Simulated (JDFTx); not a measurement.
Set up this calculation in JDFTx 1.7.0 (patched build), as the native input.

| Quantity | Value |
| --- | --- |
| Task | single point |
| Functional | PBE |
| Potentials or basis | PseudoDojo-FR-PBE-0.4-standard with smoothed tails |
| Cutoff | 1143 eV |
| Density cutoff | 9143 eV |
| k mesh | 6 × 6 × 6 |
| Occupations | fermi-dirac, width 0.05 eV |
| Spin | spin-orbit coupling, no magnetisation |
| Local potential set to -Z/r beyond | 6 bohr |
| Bands | 34 |
| Density cutoff over wavefunction cutoff | 8 |
| Max SCF steps | 100 |
| SCF threshold on the energy | 1e-08 Ha |
| Solver of the electrons | scf |
| Further solve for the empty bands | yes |

The system is BiO.

```
Bi O
1.0
     1.99990    1.15464    3.12233
    -1.99990    1.15464    3.12233
     0.00000   -2.30928    3.12233
Bi O
1 1
Direct
  0.00727 0.00727 0.00727
  0.26773 0.26773 0.26773
```

The cell comes from a database or a generator and needn't be the stable form of this composition.

These files were run (other wordings do the same):

BiO.in

```
include BiO.lattice
coords-type Lattice
include BiO.ionpos

ion-species pseudo/Bi.upf
ion-species pseudo/O.upf
elec-cutoff 42 336
elec-ex-corr gga-PBE
kpoint-folding 6 6 6
elec-smearing Fermi 0.0018374661
elec-n-bands 34
spintype spin-orbit
electronic-SCF nIterations 100 energyDiffThreshold 1e-08
electronic-minimize nIterations 30 energyDiffThreshold 1e-7
converge-empty-states yes
forces-output-coords Cartesian

dump-name run.$VAR
dump End Ecomponents EigStats BandEigs Kpoints Forces Stress ElecDensity
```

BiO.lattice

```
lattice \
    3.7792605227    -3.7792605227     0.0000000000 \
    2.1819570802     2.1819570802    -4.3639141604 \
    5.9003460906     5.9003460906     5.9003460906
```

BiO.ionpos

```
ion Bi     0.0072720000     0.0072720000     0.0072720000 1
ion O      0.2677280000     0.2677280000     0.2677280000 1
```

Potentials or basis: PseudoDojo-FR-PBE-0.4-standard with smoothed tails.

The run is started by

```console
$ jdftx -c 1 -i BiO.in -o BiO.out
```

Results of the run:

* Pressure: 3.1 GPa
* Largest force: 0.011 eV/Å
* Band gap on the k mesh: none (metal or under the smearing width)
* Loewdin charges: Bi +0.83; O -0.74 e

It took 6.2 min on 1 thread of AMD EPYC 7R43 64-Core Processor (Zen 3), on a shared host, peak memory 0.31 GiB.
